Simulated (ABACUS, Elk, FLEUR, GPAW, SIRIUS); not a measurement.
# Equation of state of ZnSe under PBEsol

```yaml
crystal:
  lattice:
    - [0.00000, 2.83380, 2.83380]
    - [2.83380, 0.00000, 2.83380]
    - [2.83380, 2.83380, 0.00000]
  atoms:
    - { symbol: Se, position: [0.75000, 0.75000, 0.75000] }
    - { symbol: Zn, position: [0.00000, 0.00000, 0.00000] }
```

The cell was scaled at fixed shape and fractions and run with SIRIUS, all-electron FP-LAPW, apw+lo standard; PBEsol, k mesh 8 × 8 × 8 on the cell of 2 atoms, fermi-dirac occupations of 0.05 eV, no spin polarisation, no spin-orbit coupling. Energies are those that the program minimises, any entropy of the smearing included.

```tsv
V (Å³/atom)	energy over the lowest row (meV/atom)
21.3912	8.67
21.8463	2.25
22.3015	0.00
22.7566	1.78
23.2117	6.44
23.6669	?
24.1220	25.22
```

Q: Fit the third-order Birch-Murnaghan form, give V0, B0 and B′, and predict the energy left open.

A: With y = (V0/V)^(2/3), E = E0 + (9 V0 B0/16) [(y - 1)³ B′ + (y - 1)² (6 - 4y)]. Least squares through the rows shown give V0 = 22.3332 Å³/atom, E0 = 0.06 meV, B0 = 64.33 GPa (1 eV/Å³ = 160.218 GPa) and B′ = 4.23, with a largest miss of 0.16 meV, so B0 and B′ are loose. At V = 23.6669 the form with these constants gives 14.51 meV; the run gave 14.50 meV an atom. Other set-ups at this level, from all their volumes (Å³/atom, GPa): ABACUS, PseudoDojo NC SR 0.4.1 PBEsol standard, plane waves: V0 22.333, B0 65.17; Elk, all-electron APW+lo, large basis: V0 22.355, B0 65.11; FLEUR, all-electron, FLAPW: V0 22.349, B0 65.28; GPAW, PAW data sets generated for this functional: V0 22.349, B0 65.44. Measured volume: 22.75 Å³/atom (pmc:9320402, doi:10.3390/ma15145002), so the fit lies -1.8 % from it. The runs are for a static lattice.

Wall time of the runs with 2 atoms in the input, where recorded: PBEsol equation of state in GPAW, 93 s on one thread. They ran on AMD EPYC 7R43 (Zen 3) or Arm Neoverse V2. The hosts were shared with other jobs, which can slow a run.
